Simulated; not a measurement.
Forms of LiH3O2: one energy to predict

The calculation used DFT PBE, scalar-relativistic, plane waves, PAW. All cells share a 420 eV cutoff and Γ-centred k meshes spaced at most about 0.3 Å⁻¹ (2π included). No spin polarisation.

Temperature and zero-point effects are left out. Rows are sorted by volume; energies count from the lowest form computed. Coordination counts O atoms around H and Li (those within 1.25 times the shortest such distance or 1.15 times the sum of covalent radii; a plus sign parts nearer from farther groups; the shortest distance is added where it is long for a bond; a slash parts the counts of unlike sites). The table shows 6 of 8 forms computed.

```tsv
row	form	source	atoms	coordination	V (Å³/atom)	gap on mesh (eV)	ΔE (meV/atom)
1	P-3m1	invented	6	Li 6 from 2.3 Å, H 2	6.6	5.38	201
2	C2/c	invented	12	Li 3+2, H 1/2	7.5	4.65	?
3	C2/m	COD	12	Li 4, H 1	7.9	4.76	0
4	C2/m	invented	12	Li 4, H 1	9.2	4.26	31
5	Cmcm	invented	12	Li 4, H 1/2	9.6	4.03	195
6	Amm2	invented	6	Li 2, H 1	11.7	4.28	106
```

The cell of row 2:

```cif
data_structure
_symmetry_space_group_name_H-M 'C2/c'
_symmetry_Int_Tables_number 15
_cell_length_a 4.7197
_cell_length_b 12.0680
_cell_length_c 3.3548
_cell_angle_alpha 90.000
_cell_angle_beta 109.452
_cell_angle_gamma 90.000
_cell_volume 180.17
loop_
_atom_site_label
_atom_site_type_symbol
_atom_site_symmetry_multiplicity
_atom_site_Wyckoff_symbol
_atom_site_fract_x
_atom_site_fract_y
_atom_site_fract_z
_atom_site_occupancy
Li1 Li 4 e 0.00000 0.17030 0.25000 1
H1 H 8 f 0.15772 0.37779 0.19287 1
H2 H 4 a 0.00000 0.00000 0.00000 1
O1 O 4 e 0.50000 0.42546 0.25000 1
O2 O 4 e 0.00000 0.32956 0.25000 1
```

Q: Estimate the missing energy, and say where the row ranks.

A: 105 meV/atom, which puts it above row 4 and level, within the accuracy, with row 6. Counting O atoms around H and Li, row 2 has Li 3+2, H 1/2 and the lowest form (row 3) has Li 4, H 1.

The lowest form is a structure that the Crystallography Open Database (COD) lists.

Weakly bound directions are ill-defined at this level, which has no dispersion term (C2/m at 7.9 Å³/atom, C2/m at 9.2 Å³/atom, Amm2, Cmcm), and this can change margins and order among such cells. Kohn–Sham gaps at this level usually fall short of measured ones. With hydrogen, zero-point motion can shift such differences by 10 meV/atom or more. Cells relaxed within their symmetry can be saddle points. Some structure types and database cells were kept out of the candidates from the start, so a known form may be missing.
